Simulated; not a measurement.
# Ta3Ru: ideal shear of a crystal plane

Computed with DFT PBEsol, scalar-relativistic, plane waves, PAW. Settings: plane waves to 420 eV, k-mesh 17×17×3 (Γ-centred), Gaussian smearing 0.15 eV. Spin–orbit coupling is left out, which can shift energies with elements as heavy as these. No spin polarisation. Energies are free energies at this smearing, counted from the undisturbed cell; pressure is positive in compression.

The undisturbed cell (relaxed at this level; with this scan's settings it stands at 0.1 GPa; it needn't be the usual structure):

```
Ta Ru
1.0
    -1.63462    2.31805    0.00000
    -1.63462   -2.31805    0.00000
     0.00000    0.00000   17.49154
Ta Ru
6 2
Direct
  0.50000 0.50000 0.19768
  0.50000 0.50000 0.69768
  0.00000 0.00000 0.06590
  0.00000 0.00000 0.56590
  0.50000 0.50000 0.93412
  0.50000 0.50000 0.43412
  0.00000 0.00000 0.81590
  0.00000 0.00000 0.31590
```

The cut lies on the cell's a–b face, a (0 0 1) plane (indices in the standard cell, whose axes needn't be the Cartesian ones shown) of area 7.58 Å², between layers 2.30 Å apart. Vector c is tilted by f times 1·a + 1·b (length 3.269 Å) with the atoms' Cartesian places fixed: one unrelaxed fault a cell. The traction is dγ/du, the slope of γ against the slip u in Å. Some rows repeat others by symmetry and weren't run.

| f | γ (mJ/m²) | traction (GPa) |
| --- | --- | --- |
| 0.0000 | 0 | 0.0 |
| 0.1000 | 346 | 20.4 |
| 0.2000 | 1254 | 34.0 |
| 0.3000 | 2486 | 39.7 |
| 0.4000 | 3677 | 29.5 |
| 0.5000 | 4195 | 0.0 |
| 0.6000 | 3677 | -29.5 |
| 0.7000 | 2486 | -39.7 |
| 0.8000 | 1254 | -34.0 |
| 0.9000 | 346 | -20.4 |

Read off the first barrier and the stress needed to climb it, and compare with Frenkel's sinusoid.

The first sampled maximum lies at f = 0.500, a slip of 1.63 Å, with γ ≈ 4195 mJ/m², which stands in for the unstable fault energy γ_us, and the steepest sampled slope before it is 39.7 GPa. A sinusoid γ = γ_us sin²(πu/λ) with its maximum there has λ = 3.27 Å and a largest slope πγ_us/λ = 40.3 GPa (1 mJ/m² per Å = 0.01 GPa).

Is there a metastable fault on this line?

Apart from points where γ returns to about zero, no local minimum shows among the samples, so at this sampling the line offers no fault for a dislocation to split on; a fault can still lie off the line.

The cut is rigid; relaxing the faces lowers these energies and usually the stresses.

In a metal these slopes depend on the k mesh and the smearing.

Cost: 6 runs of about 8.8 core-minutes in all, on Intel Xeon 6975P-C (Granite Rapids) (shared hosts).